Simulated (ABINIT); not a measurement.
# SmS (Fm-3m) in ABINIT: settings compared

Aim: see how the results for SmS move with the level of theory and the settings. Levels: LDA, PBEsol. Tasks: relaxation of cell and atoms, single point.

Program: ABINIT 10.8.3 (patched build). These are calculated values, not measurements. Logs are shortened: lines on timing, memory, paths and dates and some standing lists are left out, and cuts for length are marked. The log counts tension as positive stress, the text compression.

### Step 1. The crystal as given

Symmetry: Fm-3m, No. 225, cubic system. The conventional cell has a = 5.880 Å, b = 5.880 Å, c = 5.880 Å, α = 90.00°, β = 90.00°, γ = 90.00°. Sm (site symmetry m-3m) is surrounded by 6 S at 2.94 Å. S (site symmetry m-3m) has 6 Sm at 2.94 Å as nearest neighbours.

### Step 2. Relaxation of cell and atoms, LDA, collinear spin, ferromagnetic start

File run.abi:

```
# Pseudopotentials
pp_dirpath "./"
pseudos "Sm.LDA_PW-JTH.xml, S.LDA_PW-JTH.xml"

# Structure
acell 3*1.0 Angstrom
rprim
     0.0000000000     2.9400000000     2.9400000000
     2.9400000000     0.0000000000     2.9400000000
     2.9400000000     2.9400000000     0.0000000000
ntypat 2
znucl 62 16
natom 2
typat 1 2
chkprim 0
chksymtnons 0
tolsym 1.0e-6
xred
            1/2            1/2            1/2
            0.0            0.0            0.0

# Plane-wave basis
ecut 20.0
pawecutdg 40.0
ecutsm 0.5

# k points
kptopt 1
ngkpt 6 6 6
nshiftk 1
shiftk 0.0 0.0 0.0

# Exchange and correlation
ixc 7

# Bands and occupations
nband 20
occopt 3
tsmear 0.05 eV

# Spin
nsppol 2
spinat
     0.0000000000     0.0000000000     5.0000000000
     0.0000000000     0.0000000000     0.0000000000

# SCF cycle
nstep 80
tolvrs 1.0e-10

# Output
iomode 3
prteig 0
prtebands 0
prtwf 0
prtden 0

# Relaxation
ionmov 2
optcell 2
ntime 50
tolmxf 2.0e-5
dilatmx 1.08
```

Potentials or basis: JTH PAW LDA v2.0.

On the command line:

```sh
$ mpirun --bind-to none -np 4 abinit run.abi > log 2>&1
```

run.abo:

```text
.Version 10.8.3 of ABINIT
 Symmetries : space group Fm -3 m (#225); Bravais cF (face-center cubic)
================================================================================
 Values of the parameters that define the memory need of the present run
     intxc =       0    ionmov =       2      iscf =      17    lmnmax =      32
     lnmax =       8     mgfft =      36  mpssoang =       4    mqgrid =    3001
     natom =       2  nloc_mem =       2    nspden =       2   nspinor =       1
    nsppol =       2      nsym =      48    n1xccc =       1    ntypat =       2
    occopt =       3   xclevel =       1
       mpw =        1873          nfft =       46656          nkpt =          16
Pmy_natom=         1
 PAW method is used; the additional fine FFT grid is defined by:
   mgfftf=        50    nfftf =    125000
================================================================================
================================================================================

--------------------------------------------------------------------------------
------------- Echo of variables that govern the present computation ------------
--------------------------------------------------------------------------------
 -outvars: echo values of preprocessed input variables --------
            acell      1.8897261259E+00  1.8897261259E+00  1.8897261259E+00 Bohr
              amu      1.50360000E+02  3.20660000E+01
          chkprim           0
      chksymtnons           0
          dilatmx      1.08000000E+00
             ecut      2.00000000E+01 Hartree
           ecutsm      5.00000000E-01 Hartree
           ionmov           2
              ixc           7
         kptrlatt        6    0    0      0    6    0      0    0    6
          kptrlen      4.71424822E+01
            natom           2
            nband          20
            ngfft          36      36      36
          ngfftdg          50      50      50
             nkpt          16
           nspden           2
           nsppol           2
            nstep          80
             nsym          48
            ntime          50
           ntypat           2
           occopt           3
          optcell           2
        pawecutdg      4.00000000E+01 Hartree
           prtden           0
        prtebands           0
           prteig           0
            prtwf           0
            rprim      0.0000000000E+00  2.9400000000E+00  2.9400000000E+00
                       2.9400000000E+00  0.0000000000E+00  2.9400000000E+00
                       2.9400000000E+00  2.9400000000E+00  0.0000000000E+00
          spgroup         225
           spinat      0.0000000000E+00  0.0000000000E+00  5.0000000000E+00
                       0.0000000000E+00  0.0000000000E+00  0.0000000000E+00
           tolmxf      2.00000000E-05
           tolsym      1.00000000E-06
           tolvrs      1.00000000E-10
           tsmear      1.83746611E-03 Hartree
            typat      1  2
           useylm           1
           xangst      2.9400000000E+00  2.9400000000E+00  2.9400000000E+00
                       0.0000000000E+00  0.0000000000E+00  0.0000000000E+00
            xcart      5.5557948102E+00  5.5557948102E+00  5.5557948102E+00
                       0.0000000000E+00  0.0000000000E+00  0.0000000000E+00
             xred      5.0000000000E-01  5.0000000000E-01  5.0000000000E-01
                       0.0000000000E+00  0.0000000000E+00  0.0000000000E+00
            znucl       62.00000   16.00000

================================================================================

 chkinp: Checking input parameters for consistency.

================================================================================
== DATASET  1 ==================================================================

--- !DatasetInfo
iteration_state: {dtset: 1, }
dimensions: {natom: 2, nkpt: 16, mband: 20, nsppol: 2, nspinor: 1, nspden: 2, mpw: 1873, }
cutoff_energies: {ecut:  20.0, pawecutdg:  40.0, }
[... 40 lines left out ...]
 length scales=  7.506051731308  7.506051731308  7.506051731308 bohr
              =  3.972031517373  3.972031517373  3.972031517373 angstroms
 Fermi (or HOMO) energy (hartree) =   0.22518   Average Vxc (hartree)=  -0.39718
 Magnetization (Bohr magneton)=  5.76550731E+00
 Total spin up =  1.38827537E+01   Total spin down =  8.11724635E+00
 Eigenvalues (hartree) for nkpt=  16  k points, SPIN UP:
 kpt#   1, nband= 20, wtk=  0.00463, kpt=  0.0000  0.0000  0.0000 (reduced coord)
  -1.24282   -0.48809   -0.48809   -0.48809   -0.28244    0.12197    0.12197    0.12197
   0.21409    0.22313    0.22313    0.22313    0.24378    0.24378    0.24378    0.25315
   0.25315    0.25315    0.29064    0.29820
      occupation numbers for kpt#   1
   1.00000    1.00000    1.00000    1.00000    1.00000    1.00000    1.00000    1.00000
   0.99762    0.75347    0.75347    0.75347    0.00004    0.00004    0.00004    0.00000
   0.00000    0.00000    0.00000    0.00000
 prteigrs : prtvol=0 or 1, do not print more k-points.

 Eigenvalues (hartree) for nkpt=  16  k points, SPIN DOWN:
 kpt#   1, nband= 20, wtk=  0.00463, kpt=  0.0000  0.0000  0.0000 (reduced coord)
  -1.15565   -0.42063   -0.42063   -0.42063   -0.27990    0.13242    0.13242    0.13242
   0.27639    0.27639    0.27639    0.31405    0.31560    0.31560    0.33421    0.36012
   0.36012    0.36012    0.37057    0.37057
      occupation numbers for kpt#   1
   1.00000    1.00000    1.00000    1.00000    1.00000    1.00000    1.00000    1.00000
   0.00000    0.00000    0.00000    0.00000    0.00000    0.00000    0.00000    0.00000
   0.00000    0.00000    0.00000    0.00000
 prteigrs : prtvol=0 or 1, do not print more k-points.

--- !EnergyTerms
iteration_state     : {dtset: 1, itime: 6, icycle: 1, }
comment             : Components of total free energy in Hartree
kinetic             :  1.60504352310365E+01
hartree             :  1.94244433964774E+01
xc                  : -9.59580520197262E+00
Ewald energy        : -7.29149827439469E+01
psp_core            :  5.32685640750898E+00
local_psp           : -4.83390656007815E+01
PAW spherical_terms : -2.72093916720404E+00
internal            : -9.27690576788823E+01
'-kT*entropy'       : -3.48399459701431E-03
total_energy        : -9.27725416734793E+01
total_energy_eV     : -2.52446946449841E+03
...

--- !EnergyTermsDC
iteration_state     : {dtset: 1, itime: 6, icycle: 1, }
comment             : '"Double-counting" decomposition of free energy'
band_energy         : -3.89885024714976E+00
Ewald energy        : -7.29149827439469E+01
psp_core            :  5.32685640750898E+00
xc_dc               : -1.74895931672191E+01
PAW spherical_terms : -3.79248789081050E+00
internal            : -9.27690576416173E+01
'-kT*entropy'       : -3.48399459701431E-03
total_energy_dc     : -9.27725416362143E+01
total_energy_dc_eV  : -2.52446946348438E+03
...

--- !EnergyTermsWithPAWCore
iteration_state     : {dtset: 1, itime: 6, icycle: 1, }
comment             : 'Components of total free energy, including PAW core contributions'
Total energy        : -1.08184828538916E+04
Total energy DC     : -1.08184828538544E+04
Total energy (eV)   : -2.94385915532769E+05
Total energy DC (eV): -2.94385915531754E+05
...

 Cartesian components of stress tensor (hartree/bohr^3)
  sigma(1 1)=  4.66689516E-09  sigma(3 2)=  0.00000000E+00
  sigma(2 2)=  4.66689516E-09  sigma(3 1)=  0.00000000E+00
  sigma(3 3)=  4.66689516E-09  sigma(2 1)=  0.00000000E+00

-Cartesian components of stress tensor (GPa)         [Pressure= -1.3730E-04 GPa]
- sigma(1 1)=  1.37304796E-04  sigma(3 2)=  0.00000000E+00
- sigma(2 2)=  1.37304796E-04  sigma(3 1)=  0.00000000E+00
- sigma(3 3)=  1.37304796E-04  sigma(2 1)=  0.00000000E+00

== END DATASET(S) ==============================================================
================================================================================

 -outvars: echo values of variables after computation  --------
            acell      7.5060517313E+00  7.5060517313E+00  7.5060517313E+00 Bohr
           etotal     -9.2772541636E+01
            fcart     -0.0000000000E+00 -0.0000000000E+00 -0.0000000000E+00
                      -0.0000000000E+00 -0.0000000000E+00 -0.0000000000E+00
            rprim      0.0000000000E+00  7.0710678119E-01  7.0710678119E-01
                       7.0710678119E-01  0.0000000000E+00  7.0710678119E-01
                       7.0710678119E-01  7.0710678119E-01  0.0000000000E+00
           strten      4.6668951620E-09  4.6668951620E-09  4.6668951550E-09
                       0.0000000000E+00  0.0000000000E+00  0.0000000000E+00
           xangst      2.8086504210E+00  2.8086504210E+00  2.8086504210E+00
                       0.0000000000E+00  0.0000000000E+00  0.0000000000E+00
             xred      5.0000000000E-01  5.0000000000E-01  5.0000000000E-01
                       0.0000000000E+00  0.0000000000E+00  0.0000000000E+00
 Calculation completed.
```

Run time: 1.7 min. Hardware: 4 MPI ranks of Arm Neoverse V2, shared host; peak memory 0.64 GiB.

Results:

| Property | Result |
| --- | --- |
| Free energy | -2524.4695 eV |
| Relaxed volume | 22.16 Å³/atom |
| Relaxed cell | a = 3.972 Å, b = 3.972 Å, c = 3.972 Å, α = 60.00°, β = 60.00°, γ = 60.00° |
| Space group after relaxing (to 0.05 Å) | Fm-3m (No. 225) |
| Energy gained by relaxing | 86.4 meV/atom |
| Ionic steps | 6 |
| Pressure after relaxing | 0.0 GPa |
| Band gap on the k mesh | none (metal or under the smearing width) |
| Net moment | 5.77 μB per cell |
| Site moments | Sm +5.52; S -0.06 μB |

The path:
```tsv
step	energy change (eV)	largest force (eV/Å)	pressure (GPa)	volume (Å³)
1	0.0000	0.0000	-7.55	50.82
2	-0.0514	0.0000	-6.58	49.66
3	-0.1672	0.0000	1.80	43.31
4	-0.1726	0.0000	-0.30	44.49
5	-0.1727	0.0000	-0.01	44.32
6	-0.1727	0.0000	0.00	44.31
```

Final structure:
```
Sm S
1.0
     0.00000    2.80865    2.80865
     2.80865    0.00000    2.80865
     2.80865    2.80865    0.00000
Sm S
1 1
Direct
  0.50000 0.50000 0.50000
  0.00000 0.00000 0.00000
```

Caveat: the magnetic or orbital state may not be the lowest; spin-orbit coupling is left out, which moves the levels of the heavy elements; the volume moved by -13 % from the deposited cell, more than functionals usually miss; without U or exact exchange the f levels are misplaced, which can close gaps and shift moments and volumes.

### Step 3. Single point, LDA, collinear spin, ferromagnetic start (cell relaxed)

File run.abi:

```
# Pseudopotentials
pp_dirpath "./"
pseudos "Sm.LDA_PW-JTH.xml, S.LDA_PW-JTH.xml"

# Structure
acell 3*1.0 Angstrom
rprim
     0.0000000000     2.8086504200     2.8086504200
     2.8086504200     0.0000000000     2.8086504200
     2.8086504200     2.8086504200     0.0000000000
ntypat 2
znucl 62 16
natom 2
typat 1 2
xcart
     5.3075800736     5.3075800736     5.3075800736
     0.0000000000     0.0000000000     0.0000000000
chkprim 0
chksymtnons 0
tolsym 1.0e-6

# Plane-wave basis
ecut 544.227725 eV
pawecutdg 40.0

# k points
kptopt 1
ngkpt 6 6 6
nshiftk 1
shiftk 0.0 0.0 0.0

# Exchange and correlation
ixc 7

# Bands and occupations
nband 20
occopt 3
tsmear 0.00183747

# Spin
nsppol 2
spinat
     0.0000000000     0.0000000000     5.0000000000
     0.0000000000     0.0000000000     0.0000000000

# SCF cycle
nstep 100
tolvrs 1.0e-9

# Output
iomode 3
prtwf 0
prtden 0
prteig 0
prtebands 0
enunit 2
```

Potentials or basis: JTH PAW LDA v2.0.

On the command line:

```sh
$ mpirun --bind-to none -np 4 abinit run.abi > log 2>&1
```

Wall time 19 s (4 MPI ranks of Arm Neoverse V2, shared host); peak memory 0.52 GiB.

Results (log left out):

| Item | Value |
| --- | --- |
| Free energy | -2524.4697 eV |
| Pressure | 0.0 GPa |
| Band gap on the k mesh | none (metal or under the smearing width) |
| Net moment | 5.77 μB per cell |
| Site moments | Sm +5.51; S -0.06 μB |
| Valence electrons inside the program's atomic spheres | Sm 13.53; S 3.62 |

Levels at points of the mesh, in eV from the Fermi level:
Spin up:
```tsv
k point	band 11	band 12	band 13	band 14	band 15	band 16	band 17	band 18
(0.00, 0.00, 0.00)	-0.06	-0.06	0.51	0.51	0.51	0.76	0.76	0.76
(0.50, 0.00, 0.00)	-0.28	-0.12	-0.12	-0.05	-0.05	3.71	3.73	4.03
(0.50, 0.50, 0.00)	-0.18	-0.15	-0.15	-0.06	0.25	0.25	3.18	4.42
```
Spin down:
| k point | band 4 | band 5 | band 6 | band 7 | band 8 | band 9 | band 10 | band 11 | band 12 | band 13 |
| --- | --- | --- | --- | --- | --- | --- | --- | --- | --- | --- |
| (0.00, 0.00, 0.00) | -17.57 | -13.74 | -2.52 | -2.52 | -2.52 | 1.39 | 1.39 | 1.39 | 2.42 | 2.46 |
| (0.50, 0.00, 0.00) | -17.63 | -12.06 | -5.62 | -4.13 | -4.13 | 2.46 | 3.14 | 3.14 | 3.45 | 3.45 |
| (0.50, 0.50, 0.00) | -17.82 | -13.38 | -3.46 | -2.76 | -2.76 | -0.92 | 3.30 | 3.37 | 3.45 | 3.45 |

Caveat: the magnetic or orbital state may not be the lowest; spin-orbit coupling is left out, which moves the levels of the heavy elements; without U or exact exchange the f levels are misplaced, which can close gaps and shift moments and volumes. The state reached can hang on the start; a lower one may exist.

### Step 4. Relaxation of cell and atoms, PBEsol, collinear spin, ferromagnetic start

File run.abi:

```
# Pseudopotentials
pp_dirpath "./"
pseudos "Sm.GGA_PBE-JTH.xml, S.GGA_PBE-JTH.xml"

# Structure
acell 3*1.0
rprim
     0.0000000000     5.5557948064     5.5557948064
     5.5557948064     0.0000000000     5.5557948064
     5.5557948064     5.5557948064     0.0000000000
ntypat 2
znucl 62 16
natom 2
typat 1 2
chkprim 0
chksymtnons 0
tolsym 1.0e-6
xred
            1/2            1/2            1/2
            0.0            0.0            0.0

# Plane-wave basis
ecut 20.0
pawecutdg 40.0
pawxcdev 0
ecutsm 0.5

# k points
kptopt 1
ngkpt 6 6 6
nshiftk 1
shiftk 0.0 0.0 0.0

# Exchange and correlation
ixc -116133

# Bands and occupations
nband 20
occopt 3
tsmear 0.00183747

# Spin
nsppol 2
spinat
     0.0000000000     0.0000000000     5.0000000000
     0.0000000000     0.0000000000     0.0000000000

# SCF cycle
nstep 80
tolvrs 1.0e-10

# Output
iomode 3
prteig 0
prtebands 0
prtwf 0
prtden 0

# Relaxation
ionmov 2
optcell 2
ntime 50
tolmxf 2.0e-5
dilatmx 1.08
```

Potentials or basis: JTH PAW PBE v2.0.

On the command line:

```sh
$ abinit run.abi > log 2>&1
```

Wall time 9.5 min (1 thread of Intel Xeon Platinum 8259CL at 2.50GHz (Skylake/Cascade Lake), shared host); peak memory 0.2 GiB.

The run converged. Its results:

| Item | Value |
| --- | --- |
| Free energy | -2515.5334 eV |
| Relaxed volume | 22.93 Å³/atom |
| Relaxed cell | a = 4.018 Å, b = 4.018 Å, c = 4.018 Å, α = 60.00°, β = 60.00°, γ = 60.00° |
| Space group after relaxing (to 0.05 Å) | Fm-3m (No. 225) |
| Energy gained by relaxing | 47.1 meV/atom |
| Ionic steps | 5 |
| Pressure after relaxing | 0.0 GPa |
| Band gap on the k mesh | none (metal or under the smearing width) |
| Net moment | 5.84 μB per cell |
| Site moments | Sm +5.55; S -0.06 μB |

The path:
| step | energy change (eV) | largest force (eV/Å) | pressure (GPa) | volume (Å³) |
| --- | --- | --- | --- | --- |
| 1 | 0.0000 | 0.0000 | -5.60 | 50.82 |
| 2 | -0.0282 | 0.0000 | -4.83 | 49.96 |
| 3 | -0.0929 | 0.0000 | 0.79 | 45.34 |
| 4 | -0.0941 | 0.0000 | -0.08 | 45.92 |
| 5 | -0.0942 | 0.0000 | 0.00 | 45.87 |

Final structure:
```xyz
2
Lattice="0.0000 2.8411 2.8411 2.8411 0.0000 2.8411 2.8411 2.8411 0.0000" Properties=species:S:1:pos:R:3 pbc="T T T"
Sm    2.8411    2.8411    2.8411
S     0.0000    0.0000    0.0000
```

Caveat: the magnetic or orbital state may not be the lowest; the PAW data sets were made with another functional, which shifts forces and pressure a little; spin-orbit coupling is left out, which moves the levels of the heavy elements; without U or exact exchange the f levels are misplaced, which can close gaps and shift moments and volumes. The state reached can hang on the start; a lower one may exist.

### Step 5. Single point, PBEsol, collinear spin, ferromagnetic start (cell relaxed)

File run.abi:

```
# Pseudopotentials
pp_dirpath "./"
pseudos "Sm.GGA_PBE-JTH.xml, S.GGA_PBE-JTH.xml"

# Structure
acell 3*1.0 Angstrom
rprim
     0.0000000000     2.8411311400     2.8411311400
     2.8411311400     0.0000000000     2.8411311400
     2.8411311400     2.8411311400     0.0000000000
ntypat 2
znucl 62 16
natom 2
typat 1 2
xred
     0.5000000000     0.5000000000     0.5000000000
     0.0000000000     0.0000000000     0.0000000000
chkprim 0
chksymtnons 0
tolsym 1.0e-6

# Plane-wave basis
ecut 544.227725 eV
pawecutdg 40.0
pawxcdev 0

# k points
kptopt 1
ngkpt 6 6 6
nshiftk 1
shiftk 0.0 0.0 0.0

# Exchange and correlation
ixc -116133

# Bands and occupations
nband 20
occopt 3
tsmear 0.00183747

# Spin
nsppol 2
spinat
     0.0000000000     0.0000000000     5.0000000000
     0.0000000000     0.0000000000     0.0000000000

# SCF cycle
nstep 100
tolvrs 1.0e-9

# Output
iomode 3
prtwf 0
prtden 0
prteig 0
prtebands 0
enunit 2
prtvol 2
```

On the command line:

```sh
$ abinit run.abi > log 2>&1
```

Wall time 2.3 min (1 thread of Intel Xeon Platinum 8259CL at 2.50GHz (Skylake/Cascade Lake), shared host); peak memory 0.17 GiB.

It converged, with:

```yaml
Free_energy: -2515.5337 eV
Pressure: 0.0 GPa
Band_gap_on_the_k_mesh: none (metal or under the smearing width)
Net_moment: 5.84 μB per cell
Site_moments: Sm +5.55; S -0.06 μB
Valence_electrons_inside_the_program's_atomic_spheres: Sm 13.51; S 3.62
```

Levels at points of the mesh, in eV from the Fermi level:
Spin up:
| k point | band 11 | band 12 | band 13 | band 14 | band 15 | band 16 | band 17 | band 18 |
| --- | --- | --- | --- | --- | --- | --- | --- | --- |
| (0.00, 0.00, 0.00) | -0.18 | -0.18 | 0.46 | 0.46 | 0.46 | 0.69 | 0.69 | 0.69 |
| (0.50, 0.00, 0.00) | -0.32 | -0.17 | -0.12 | -0.12 | 0.00 | 3.39 | 3.50 | 3.83 |
| (0.50, 0.50, 0.00) | -0.22 | -0.22 | -0.16 | 0.00 | 0.18 | 0.18 | 3.05 | 4.10 |
Spin down:
```
           k point  band 4  band 5  band 6  band 7  band 8  band 9  band 10  band 11  band 12  band 13
(0.00, 0.00, 0.00)  -17.66  -13.80   -2.64   -2.64   -2.64    1.43     1.43     1.43     2.23     2.43
(0.50, 0.00, 0.00)  -17.71  -12.27   -5.59   -4.15   -4.15    2.49     3.31     3.31     3.54     3.56
(0.50, 0.50, 0.00)  -17.88  -13.44   -3.61   -2.90   -2.90   -0.81     3.40     3.49     3.57     3.60
```

Caveat: the magnetic or orbital state may not be the lowest; the PAW data sets were made with another functional, which shifts forces and pressure a little; spin-orbit coupling is left out, which moves the levels of the heavy elements; without U or exact exchange the f levels are misplaced, which can close gaps and shift moments and volumes. The state reached can hang on the start; a lower one may exist.

### Step 6. Summary

| task | level | potentials or basis | cell | cell freedom (optcell) | optimiser (ionmov) | cutoff smearing ecutsm (Ha) | force stop (Ha/bohr) | gap on the mesh (eV) | pressure (GPa) | moment (μB) | relaxed volume (Å³/atom) |
| --- | --- | --- | --- | --- | --- | --- | --- | --- | --- | --- | --- |
| relaxation of cell and atoms | LDA | JTH PAW LDA v2.0 | relaxed | 2 | 2 | 0.5 | 2e-05 | none | 0.0 | 5.77 | 22.16 |
| single point | LDA | JTH PAW LDA v2.0 | cell relaxed | - | - | - | - | none | 0.0 | 5.77 | - |
| relaxation of cell and atoms | PBEsol | JTH PAW PBE v2.0 | relaxed | 2 | 2 | 0.5 | 2e-05 | none | 0.0 | 5.84 | 22.93 |
| single point | PBEsol | JTH PAW PBE v2.0 | cell relaxed | - | - | - | - | none | 0.0 | 5.84 | - |

Alike in all rows: spin collinear, ferromagnetic start; k mesh 6 × 6 × 6; cutoff (eV) 544; smearing fermi-dirac 0.05 eV.

Caveats: the magnetic or orbital state may not be the lowest; spin-orbit coupling is left out, which moves the levels of the heavy elements; without U or exact exchange the f levels are misplaced, which can close gaps and shift moments and volumes; the PAW data sets were made with another functional, which shifts forces and pressure a little (some runs); the volume moved by -13 % from the deposited cell, more than functionals usually miss (some runs).

Total energies depend on the potentials used, so only differences within one code and one set of settings carry meaning.
